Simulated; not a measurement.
## 33S NMR of the central transition in Hg₃S₂F₂

Cell: a structure deposited in the COD, its atoms then relaxed with PBE in this cell.

```cif
data_Hg3S2F2
_symmetry_space_group_name_H-M 'I2_13'
_symmetry_Int_Tables_number 199
_cell_length_a 8.1400
_cell_length_b 8.1400
_cell_length_c 8.1400
_cell_angle_alpha 90.000
_cell_angle_beta 90.000
_cell_angle_gamma 90.000
loop_
_atom_site_label
_atom_site_type_symbol
_atom_site_symmetry_multiplicity
_atom_site_Wyckoff_symbol
_atom_site_fract_x
_atom_site_fract_y
_atom_site_fract_z
Hg Hg 12 b 0.3287 0.0000 0.2500
S S 8 a 0.2911 0.2911 0.2911
F F 8 a 0.0348 0.0348 0.0348
```

One atom of each set is listed; the run and its k-mesh use a cell of 14 atoms with edges of 7.05, 7.05, 7.05 Å.

Computed with an electronic-structure code: DFT, PBE, plane waves and PAW, scalar-relativistic, 420 eV cutoff, Γ-centred 4×4×4 k-points, Fermi–Dirac smearing 0.02 eV.

33S has I = 3/2 and Q = -69.40 mb (Pyykkö 2018); at 9.4 T its Larmor frequency is ν₀ = 30.8 MHz. Only the quadrupole interaction is simulated: positions count from each site's isotropic chemical shift, and shift anisotropy, dipolar and J coupling are left out.

Task: Give C_Q, η, the quadrupolar product P_Q = |C_Q|(1 + η²/3)^½, the second-order isotropic shift and the breadth of the pattern (static powder) for each S site.

Result: 

```tsv
site	first shell	C_Q (MHz)	η	P_Q (MHz)	δ_QIS (ppm)	breadth (kHz)
S	3 Hg at 2.41 Å	4.27	0.00	4.27	-482	77.2
```

δ_QIS = −(ν_Q²/30ν₀²)[I(I+1) − 3/4](1 + η²/3) × 10⁶ ppm with ν_Q = 3|C_Q|/[2I(2I−1)]; it falls as 1/B₀² in ppm, and the breadth as 1/B₀ in kHz.

An axis of threefold or higher order runs through S, so V_zz lies along it and η is zero.

Without spin–orbit coupling the gradients at and beside Hg can be off by some per cent, at some sites by more.

Run time: the run behind this (14 atoms in its input) took 57 s on one thread of Arm Neoverse V1. The command was `dft run input.yaml --threads 1 --pin off --max-ram 2560MiB --backend cpu --events-out ev --progress --plain --runs-dir out`. The host was shared, so the time is rough. The program was a development build.
